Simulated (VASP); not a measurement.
## MgCl2 under changes of volume

One of the cells (23.136 Å³/atom); the others are scaled copies at fixed shape and fractional positions:

```xyz
3
Lattice="3.6651 0.0000 0.0000 -1.8326 3.1741 0.0000 0.0000 0.0000 5.9663" Properties=species:S:1:pos:R:3 pbc="T T T"
Cl    1.8326    1.0580    4.5940
Cl    0.0000    2.1161    1.3722
Mg    0.0000    0.0000    0.0000
```

```yaml
Program: VASP 6.6.1
Functional: PBE
Potentials_or_basis: VASP PAW PBE potentials, release 64 (Cl, Mg)
Cutoff: 520 eV
k_mesh: 8 × 8 × 5
Occupations: fermi-dirac, width 0.05 eV
Spin: no spin polarisation
```

```tsv
volume (Å³/atom)	energy over the lowest point (meV/atom)	pressure (GPa)	gap on the mesh (eV)	largest force (eV/Å)
21.321	27.35	4.7	5.88	0.457
21.775	15.71	3.4	5.76	0.311
22.229	7.49	2.3	5.65	0.177
23.136	0.00	0.3	5.43	0.064
23.590	?	?	?	?
24.043	2.56	-1.3	5.23	0.272
```

Task: What does the run at 23.590 Å³/atom give?

Result: Energy over the lowest point 0.15 meV/atom; pressure -0.5 GPa; gap on the mesh 5.33 eV; largest force 0.172 eV/Å.

Worked out: A Birch-Murnaghan fit of order 3 (a polynomial in V^(-2/3)) to the other rows has its minimum at 23.33 Å³/atom with B0 = V·E''(V) = 44 GPa and B' = 4.2 at fixed shape and positions, which overstates the stiffness. It gives 0.15 meV/atom at 23.590 Å³/atom, against the run's 0.15, and -dE/dV = -0.5 GPa, against -0.5. A straight line through the other rows of the gap, of slope -5.41 eV per unit of ln V (its deformation potential), gives 5.33 eV, against the run's 5.33.

Energies are extrapolated to zero smearing.

Caveats: an odd mesh through Γ misses points on the zone boundary, where band edges often lie; this functional lacks dispersion, which binds the layers, so the pressure and a relaxed spacing across them are unreliable.

Timing: 6 timed runs behind this (PBE equation of state; inputs of 3 atoms) needed 29 to 41 s of wall time each (median 37 s), on one MPI rank of Intel Xeon Platinum 8559C (Emerald Rapids). Launch command: `mpirun -np 1 vasp_std > vasp.out`. The hosts were shared, so the times are rough.
